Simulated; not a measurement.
Crystal: HgS.

```
Hg S
1.0
     0.00000    2.92585    2.92585
     2.92585    0.00000    2.92585
     2.92585    2.92585    0.00000
Hg S
1 1
Direct
  0.00000 0.00000 0.00000
  0.75000 0.75000 0.75000
```

Measurements of this composition are mostly on another form, of space group No. 152.

| Property | Result |
| --- | --- |
| Program | unnamed code |
| Task | relaxation of cell and atoms |
| Functional | HF |
| Potentials or basis | built-in PAW |
| Cutoff | 420 eV (not typed: the program's choice for these potentials) |
| k mesh | 4 × 4 × 4 |
| Occupations | fermi-dirac, width 0.05 eV |
| Spin | no spin polarisation |

At the start: volume 25.05 Å³/atom.

Q: How do energy, volume and symmetry change on relaxing?

A: It ends after 5 steps and the volume is 27.88 Å³/atom (+11.3 %); space group F-43m (No. 216, to 0.05 Å).

Step by step:
| step | energy change (eV) | largest force (eV/Å) | volume (Å³) |
| --- | --- | --- | --- |
| 1 | 0.0000 | 0.0000 | 50.09 |
| 2 | -0.1062 | 0.0000 | 56.87 |
| 3 | -0.1118 | 0.0000 | 55.95 |
| 4 | -0.1124 | 0.0000 | 55.75 |
| 5 | -0.1277 | 0.0000 | 55.75 |

Final structure:
```
Hg S
1.0
     0.00000    3.03215    3.03215
     3.03215    0.00000    3.03215
     3.03215    3.03215    0.00000
Hg S
1 1
Cartesian
  0.0000 0.0000 0.0000
  4.5482 4.5482 4.5482
```

Caveat: the k mesh is coarse (spacing up to 0.46 Å⁻¹), so the values aren't converged, least of all with exact exchange; the plane-wave basis is chosen anew once the cell has moved, so the energies of steps on either side of that aren't comparable; the pressure holds a Pulay correction of +0.4 GPa for the finite cutoff; the volume moved by +11 % from the deposited cell, more than functionals usually miss; the PAW data sets come from PBE, with cores solved anew for the run's functional, which leaves a small shift of forces and pressure.

Time and hardware: the HF cell relaxation behind this (2 atoms in its input) took 79 s (wall time) on 2 threads of Intel Xeon at 2.7 GHz, with a peak memory of 0.74 GiB. The command was `dft run input.yaml --threads 2 --pin off --max-ram 5632MiB --backend cpu --events-out ev --progress --plain --runs-dir out`. The host was shared, and the program was a development build.
